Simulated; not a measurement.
EuS:

```xyz
2
Lattice="0.0000 2.9785 2.9785 2.9785 0.0000 2.9785 2.9785 2.9785 0.0000" Properties=species:S:1:pos:R:3 pbc="T T T"
Eu    0.0000    0.0000    0.0000
S     2.9785    2.9785    2.9785
```

| Quantity | Value |
| --- | --- |
| Program | unnamed code |
| Task | relaxation of cell and atoms |
| Functional | PBEsol |
| Potentials or basis | built-in PAW |
| Cutoff | 420 eV (not typed: the program's choice for these potentials) |
| k mesh | 8 × 8 × 8 |
| Occupations | fermi-dirac, width 0.05 eV |
| Spin | collinear spin, ferromagnetic start |
| Starting moments | [7.0, 0.0] μB |

At the start: volume 26.42 Å³/atom.

Where does the relaxation end?

It ends after 5 steps and the volume is 23.49 Å³/atom (-11.1 %); space group Fm-3m (No. 225, to 0.05 Å); moment 6.92 μB per cell.

Step by step:
```
step  energy change (eV)  largest force (eV/Å)  volume (Å³)
   1              0.0000                0.0000        52.85
   2             -0.1054                0.0000        45.49
   3             -0.1132                0.0000        47.26
   4             -0.1137                0.0000        46.97
   5             -0.1117                0.0000        46.97
```

Final structure:
```
Eu S
1.0
     0.00000    2.86377    2.86377
     2.86377    0.00000    2.86377
     2.86377    2.86377    0.00000
Eu S
1 1
Direct
  0.00000 0.00000 0.00000
  0.50000 0.50000 0.50000
```

Caveat: the plane-wave basis is chosen anew once the cell has moved, so the energies of steps on either side of that aren't comparable; the volume moved by -11 % from the deposited cell, more than functionals usually miss; a cell with one magnetic atom can't hold antiferromagnetic order, which such compounds often take; without U or exact exchange the f levels are misplaced, which can close gaps and shift moments and volumes; the PAW data sets come from PBE, with cores solved anew for the run's functional, which leaves a small shift of forces and pressure.

Timing: the PBEsol cell relaxation behind this (2 atoms in its input) needed 11 s (wall time) on 2 threads of Arm Neoverse V1, with a peak memory of 0.36 GiB. The command was `dft run input.yaml --threads 2 --pin off --max-ram 5632MiB --backend cpu --events-out ev --progress --plain --runs-dir out`. The host was shared with other jobs. The program was a development build.
